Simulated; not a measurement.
The system is SrNbO3.

```xyz
5
Lattice="4.0697 0.0000 0.0000 0.0000 4.0697 0.0000 0.0000 0.0000 4.0697" Properties=species:S:1:pos:R:3 pbc="T T T"
Nb    0.0000    0.0000    0.0000
Sr    2.0348    2.0348    2.0348
O     2.0348    0.0000    0.0000
O     0.0000    0.0000    2.0348
O     0.0000    2.0348    0.0000
```

The cell comes from a database or a generator and needn't be the stable form of this composition.

Base run:

- Program: an electronic-structure code
- Functional: PBEsol
- Potentials or basis: all-electron LAPW, scalar-relativistic
- Cutoff: 349 eV
- Density cutoff: 1397 eV
- Basis error allowed: 0.002 eV/atom
- k mesh: 7 × 7 × 7
- Occupations: fermi-dirac, width 0.05 eV
- Spin: no spin polarisation

Its results: pressure -6.8 GPa.

Problem. The run is repeated on the same cell with these changes: k mesh from 7 × 7 × 7 to 4 × 4 × 4; occupations from fermi-dirac, width 0.05 eV to fermi-dirac, width 0.03 eV. What comes out?

Solution. Pressure -6.1 GPa.

Caveats: some runs use coarse meshes; an odd number of electrons without spin polarisation forces a metal; a magnetic or distorted state may lie lower; the k mesh is thin for a metal, which can move the energy by tens of meV per atom (some runs).

Not every run made on this cell is shown here.

Wall-clock times with 5 atoms in the input: PBEsol single point, 10 s on 4 threads of Intel Xeon at 2.5 GHz (Skylake/Cascade Lake); PBEsol band structure, 17 s on 4 threads of Arm Neoverse V1. The times give a sense of scale, and aren't a controlled comparison. The hosts were shared, and the program was a development build.
